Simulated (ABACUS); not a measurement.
A run of ABACUS 3.10.1 is set up as follows.

Contents of INPUT:

```
INPUT_PARAMETERS
suffix              GeS2
calculation         scf
basis_type          pw
pseudo_dir          ./
symmetry            1
dft_functional      pbe
ecutwfc             79
pseudo_rcut         10
nspin               1
nbands              32
ks_solver           dav
smearing_method     fd
smearing_sigma      0.00367493
scf_thr             1e-08
scf_nmax            100
mixing_type         broyden
mixing_beta         0.7
cal_force           1
cal_stress          1
out_chg             1
out_pot             2
out_elf             1
```

File STRU:

```
ATOMIC_SPECIES
Ge 72.6300 Ge.upf
S 32.0600 S.upf

LATTICE_CONSTANT
1.8897261246

LATTICE_VECTORS
3.4873495500 0.0000000000 0.0000000000
0.0000000000 3.4873495500 0.0000000000
0.0000000000 0.0000000000 11.3804262100

ATOMIC_POSITIONS
Direct

Ge
0.0
2
0.4943740000 0.5018870000 -0.0016620000 1 1 1
-0.0007480000 -0.0175760000 0.5030250000 1 1 1

S
0.0
4
0.5026510000 0.0054020000 0.1259410000 1 1 1
0.4976930000 0.0079300000 0.6262250000 1 1 1
-0.0061800000 0.4964330000 0.3759530000 1 1 1
-0.0052950000 0.5127610000 0.8779750000 1 1 1
```

The input KPT:

```
K_POINTS
0
Gamma
8 8 3 0 0 0
```

Potentials or basis: PseudoDojo NC SR 0.4.1 PBE standard, plane waves.

Launch:

```sh
$ OMP_NUM_THREADS=1 mpirun -np 4 abacus > log
```

(1) Estimate the band gap on the k mesh.

(2) What does it give for the pressure?

(3) What does it give for the largest force?

## Answers

(1) 0.94 eV, indirect (least direct gap 1.23 eV).

(2) 2.0 GPa.

(3) 1.057 eV/Å.

Caveat: an odd mesh through Γ misses points on the zone boundary, where band edges often lie.

The PBE single point behind this (6 atoms in its input) took 3.2 min of wall time on 4 MPI ranks of Intel Xeon Platinum 8559C (Emerald Rapids). The host was shared with other jobs.
